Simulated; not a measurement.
# NbRh: the effect of functional

Crystal: NbRh.

```
CELL_PARAMETERS angstrom
2.87940 0.00000 0.00000
0.00000 2.87940 0.00000
0.00000 0.00000 3.85912
ATOMIC_POSITIONS crystal
Rh 0.50000 0.50000 0.50000
Nb 0.00000 0.00000 0.00000
```

The cell isn't the ideal one: volume scaled by 1.04.

Alike in all runs:

* Program: an electronic-structure code
* Task: single point
* Potentials or basis: built-in PAW
* k mesh: 9 × 9 × 7
* Occupations: fermi-dirac, width 0.05 eV
* Spin: no spin polarisation

```tsv
functional	cutoff	pressure (GPa)
LDA	420 eV (not typed: the program's choice for these potentials)	-14.3
PBEsol	420 eV (not typed: the program's choice for these potentials)	-9.6
r2SCAN	500 eV (not typed: the program's choice for these potentials)	?
```

Q: What does the run with functional r2SCAN give?

A: Pressure -5.4 GPa.

Caveats: the PAW data sets come from PBE, with cores solved anew for the run's functional, which leaves a small shift of forces and pressure.

Wall times with 2 atoms in the input: LDA single point, 1.4 s; PBEsol single point, 2 s; r2SCAN single point, 3.6 s. They ran on 2 threads of AMD EPYC (Zen 3). The times give a sense of scale, and aren't a controlled comparison. The hosts were shared with other jobs. The program was a development build.
